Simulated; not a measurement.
## Notes on VP

```xyz
4
Lattice="3.1935 0.0000 0.0000 -1.5968 2.7657 0.0000 0.0000 0.0000 6.2464" Properties=species:S:1:pos:R:3 pbc="T T T"
V     0.0000    0.0000    0.0000
V     0.0000    0.0000    3.1232
P    -0.0002    1.8439    1.5616
P     1.5966    0.9218    4.6848
```

Method: LDA, no spin polarisation; PAW, plane waves to 420 eV, 9×9×4 Γ-centred mesh, tetrahedron occupations, atoms fixed.

Problem. Which element gives electrons and which takes them?

Solution. Bader charges in e: V +1.02, P -1.02. In the mean V gives up most and P takes most.

Problem. Is there a gap?

Solution. It is a metal, with about 2.4 states/eV a cell as the mean within 0.25 eV of the Fermi level, mostly V d (90 %).

Problem. What is the formation energy?

Solution. -0.89 eV an atom against the elements' usual phases (free molecules for gases, crystals otherwise, with no correction for O₂ or N₂), so it is bound against them; other compounds may still compete. Relaxing would lower it.

Problem. What does the stress say?

Solution. The pressure is -14.2 GPa (compression positive), so with the atoms held at these fractions the cell would first shrink. The principal stresses -15.0, -13.9, -13.9 GPa differ, so its shape would change too.

Origin: a database entry at a rescaled volume. Caveats: empty levels are not fully converged; no spin polarisation, so a magnetic state may lie lower; atoms or cell far from equilibrium; forces and stress under tetrahedra may miss the slope of the energy.

Time and hardware: the run behind this (4 atoms in its input) took 51 s on one thread (processor not recorded). The program was a development build.
